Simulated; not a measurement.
Input and command of a plane-wave DFT calculation:

```yaml
crystal:
  lattice:
    - [3.13852642, 0.0, 0.0]
    - [0.0, 3.13852642, 0.0]
    - [0.0, 0.0, 4.4223567276]
  atoms:
    - { symbol: Al, position: [0.499713287, 0.4895568103, 0.5] }
    - { symbol: Ga, position: [-0.000227596, -0.0082899229, 0.0] }
    - { symbol: "N", position: [0.5016401725, 0.0016401725, 0.7390831705] }
    - { symbol: "N", position: [4.50302e-05, 0.5597413951, 0.2609168295] }
basis:
  ecutwfc: 500
kpoints:
  mp_grid: { grid: [8, 8, 6] }
hamiltonian:
  xc: r2scan
scf:
  occupations: { method: gaussian, width: 0.05 }
output:
  forces: true
  stress: true
  eigenvalues: true
```

```bash
dft run input.yaml --threads 2 --pin off --max-ram 5120MiB --backend cpu --events-out ev --progress --plain --runs-dir out
```

Processor: Intel(R) Xeon(R) Platinum 8259CL CPU @ 2.50GHz (Skylake/Cascade Lake), 2 threads, on a host shared with other jobs.

**Question.** Estimate time, memory and problem size.

**Answer.** About 20 s on 2 threads of Intel(R) Xeon(R) Platinum 8259CL CPU @ 2.50GHz (Skylake/Cascade Lake) (shared host), peak memory 0.64 GiB. It solves 17 bands at 196 k points (the mesh reduced by symmetry) with about 1093 plane waves, in 8 SCF iterations.
